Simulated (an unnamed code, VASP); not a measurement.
One calculation of ScAl, two programs

```
CELL_PARAMETERS angstrom
3.37035 0.00000 0.00000
0.00000 3.37035 0.00000
0.00000 0.00000 3.37035
ATOMIC_POSITIONS crystal
Sc 0.50000 0.50000 0.50000
Al 0.00000 0.00000 0.00000
```

Alike in both runs: task single point; functional PBE; k mesh 6 × 6 × 6; occupations gaussian, width 0.1 eV; no spin polarisation.

|  | VASP | unnamed code |
| --- | --- | --- |
| version | VASP 6.6.1 | unnamed code |
| potentials or method | VASP PAW PBE potentials, release 64 (Sc_sv, Al) | scalar-relativistic, plane waves, PAW |
| plane-wave cutoff (eV) | 520 | 420 |
| valence electrons in the cell | 14 | 14 |

```csv
,VASP,unnamed code,unnamed code less VASP
gap on the k mesh at the Fermi level (eV),none,none,-
pressure (GPa),0.7,0.6,-0.10
```

A gap of «none» marks a metal or a gap that the smearing closes. The functional is the same, so the differences come from potentials, cutoffs and numerics.

How long it took:

|  | VASP | unnamed code |
| --- | --- | --- |
| wall time | not given | 0.7 s |
| run on | 1 core | 1 thread |
| processor | Intel Xeon Platinum 8488C (Sapphire Rapids) | Arm Neoverse V2 |
| launch command | `mpirun -np 1 vasp_std > vasp.out` | `dft run input.yaml --threads 1 --pin off --max-ram 2048MiB --backend cpu --events-out ev --progress --plain --runs-dir out` |

Each time is that of a single run on a host shared with other jobs, which can slow it. A time includes anything else that the run computed. The unnamed code was a development build.
